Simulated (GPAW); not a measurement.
Runs of GPAW 26.7.0 on MgO. The structure is cubic, space group Fm-3m (No. 225). The conventional cell has a = 4.194 Å, b = 4.194 Å, c = 4.194 Å, α = 90.00°, β = 90.00°, γ = 90.00°. Mg (site symmetry m-3m) has 6 O at 2.10 Å as nearest neighbours. O (site symmetry m-3m) is surrounded by 6 Mg at 2.10 Å. The cell is a database's computed one.

```tsv
task	level	potentials or basis	cell	k mesh	optimizer	fmax	max steps	convergence	gap on the mesh (eV)	pressure (GPa)	relaxed volume (Å³/atom)
relaxation of cell and atoms	PBEsol+D3(BJ)+ATM	PAW data sets generated in the run's folder for this functional, pw	relaxed	11 × 11 × 11	BFGS	0.02 eV/Å	60	density=1e-05 forces=0.0001	4.81	0.0	9.20
single point	RPBE	the program's PAW data sets (release 1.2.1) made for this functional, pw	as given	11 × 11 × 11	-	-	-	-	5.00	(b)	-
relaxation of cell and atoms	PBEsol+D4	PAW data sets generated in the run's folder for this functional, pw	relaxed	11 × 11 × 11	BFGS	0.02 eV/Å	60	density=1e-05 forces=0.0001	(c)	0.0	9.30
relaxation of cell and atoms	revPBE+D4	the program's PAW data sets (release 1.2.1) made for this functional, pw	relaxed	11 × 11 × 11	FIRE	0.02 eV/Å	40	density=1e-05 forces=0.0001	(a)	-0.3	9.46
```

Alike in all rows: no spin polarisation; cutoff (eV) 800; smearing fermi-dirac 0.05 eV.

Question: Fill in the values left out.

Answer: (a) 4.73; (b) 12.1; (c) 4.70.

Caveats: an odd mesh through Γ misses points on the zone boundary, where band edges often lie; the real-space grid changes only in steps as the cell moves (some runs).

Not every run made on this cell is shown here.

Cost: 4 timed runs behind this (inputs of 2 atoms) took 13 s to 2.7 min of wall time each, on one thread of Arm Neoverse V1 or Arm Neoverse V2. For example: RPBE single point, 13 s; PBEsol+D4 cell relaxation, 87 s; revPBE+D4 cell relaxation, 2.7 min. Each time covers all that its run computed. The hosts were shared with other jobs, which can slow a run.
